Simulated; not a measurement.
# How settings move the G0W0 gap of InCl (Cmcm)

InCl (Cmcm) from a database structure, relaxed with r2SCAN+rVV10; one-shot G0W0 without spin-orbit coupling. The values are computed, spin-unpolarised, and not measurements.

Space group Cmcm (No. 63). a = 4.190 Å, b = 12.117 Å, c = 4.432 Å, α = 90.00°, β = 90.00°, γ = 90.00°

| atom | site | symmetry | x | y | z |
| --- | --- | --- | --- | --- | --- |
| In | 4c | m2m | 0.0000 | 0.6074 | 0.7500 |
| Cl | 4c | m2m | 0.5000 | 0.6604 | 0.2500 |

Gaps are read over the mesh points alone. G0W0 values are finite-basis, finite-mesh values.

| start | potentials | frequency model | mesh | empty bands | screening cutoff (eV) | Kohn-Sham gap (eV) | G0W0 gap (eV) | rough cost |
| --- | --- | --- | --- | --- | --- | --- | --- | --- |
| r2SCAN | PAW | contour deformation | 4×4×4 | 182 | 80 | 1.34 | 2.04 | 10 core-minutes |
| r2SCAN | PAW | contour deformation | 4×4×4 | 423 | 140 | 1.34 | 2.18 | 40 core-minutes |
| LDA | PAW | contour deformation | 4×4×4 | 423 | 140 | 1.15 | 2.01 | 40 core-minutes |

G0W0 moves the gap on the mesh from 1.34 eV (r2SCAN) to 2.18 eV (direct at k = (1/4, 1/4, 0)). Renormalisation factors Z lie between 0.75 and 0.80.

Raising bands and cutoff together moves the gap by +0.14 eV (80 to 140 eV); the last step is still large, so the basis limit isn't reached. Starting from LDA (1.15 eV against r2SCAN's 1.34 eV) gives 2.01 eV, -0.17 eV from G0W0@r2SCAN at the same screening cutoff. r2SCAN runs take a wave cutoff of 500 eV.

Coordinates of k points refer to the reciprocal vectors of the primitive cell of the runs.

With a shallow d shell on the cation, G0W0 converges slowly in bands and cutoff, so these values are in doubt.

Hardware for the timed runs behind this: 2 threads of Arm Neoverse N1. The hosts were shared, and the program was a development build.
